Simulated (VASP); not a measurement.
## EuO under changes of volume

One of the cells (17.354 Å³/atom); the others are scaled copies at fixed shape and fractional positions:

```
Eu O
1.0
     0.00000    2.58898    2.58898
     2.58898    0.00000    2.58898
     2.58898    2.58898    0.00000
Eu O
1 1
Cartesian
  0.0000 0.0000 0.0000
  2.5890 2.5890 2.5890
```

```yaml
Program: VASP 6.6.1
Functional: PBEsol
Potentials_or_basis: VASP PAW PBE potentials, release 64 (Eu, O)
Cutoff: 520 eV
k_mesh: 9 × 9 × 9
Occupations: fermi-dirac, width 0.05 eV
Spin: collinear spin, ferromagnetic start
Starting_moments: "[7.0, 0.0] μB"
```

```tsv
volume (Å³/atom)	energy over the lowest point (meV/atom)	pressure (GPa)	moment (μB per cell)
15.992	0.00	-4.7	6.91
16.333	11.33	-6.5	6.93
16.673	?	?	?
17.354	65.54	-10.7	6.97
17.694	89.04	-11.8	6.98
18.034	114.73	-12.7	6.98
```

Q: What does the run at 16.673 Å³/atom give?

A: Energy over the lowest point 26.25 meV/atom; pressure -8.1 GPa; moment 6.95 μB per cell.

Worked out: A Birch-Murnaghan fit of order 3 (a polynomial in V^(-2/3)) to the other rows has no minimum within the range. It gives 26.29 meV/atom at 16.673 Å³/atom, against the run's 26.25, and -dE/dV = -7.8 GPa, against -8.1. A parabola through the other rows of the moment, of slope 0.0451 μB per Å³/atom there, gives 6.95 μB, against the run's 6.95.

Energies are extrapolated to zero smearing.

Caveats: the PAW data sets were made with another functional, which shifts forces and pressure a little; a cell with one magnetic atom can't hold antiferromagnetic order, which such compounds often take; without U or exact exchange the f levels are misplaced, which can close gaps and shift moments and volumes.

Time and hardware: 6 timed runs behind this (PBEsol equation of state; inputs of 2 atoms) took 52 to 62 s of wall time each (median 57 s), on one MPI rank of Intel Xeon 6975P-C (Granite Rapids). Launch command: `mpirun -np 1 vasp_std > vasp.out`. The hosts were shared, so the times are rough.
